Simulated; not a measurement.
Input and command of a plane-wave DFT calculation:

```yaml
crystal:
  lattice:
    - [3.6342514117, 0.0, 0.0]
    - [-1.8171257059, 3.1473540463, 0.0]
    - [0.0, 0.0, 6.5880504116]
  atoms:
    - { symbol: Nb, position: [0.0, 0.0, 0.0] }
    - { symbol: Te, position: [0.6666666667, 0.3333333333, 0.7210765293] }
    - { symbol: Te, position: [0.3333333333, 0.6666666667, 0.2789234707] }
basis:
  ecutwfc: 420
kpoints:
  mp_grid: { grid: [12, 12, 6] }
hamiltonian:
  xc: pbe
  dispersion: d3bj
scf:
  occupations: { method: gaussian, width: 0.1 }
output:
  forces: true
  stress: true
  eigenvalues: true
relax:
  adjacent_minimum: "off"
  f_tol: 0.005
  max_steps: 80
  cell: { stress_tol: 0.05 }
```

```bash
dft run input.yaml --threads 1 --pin off --max-ram 2560MiB --backend cpu --events-out ev --progress --plain --runs-dir out
```

Processor: Arm Neoverse V1, 1 thread, on a host shared with other jobs.

Task: How long does it run, and how much memory does it take?

Result: About 25 s on 1 thread of Arm Neoverse V1 (shared host), peak memory 0.45 GiB. It solves 27 bands at 100 k points (the mesh reduced by the symmetry that the task leaves, which can be less than the crystal's) with about 1487 plane waves (on the last cell), in 13 SCF iterations over 2 ionic steps.
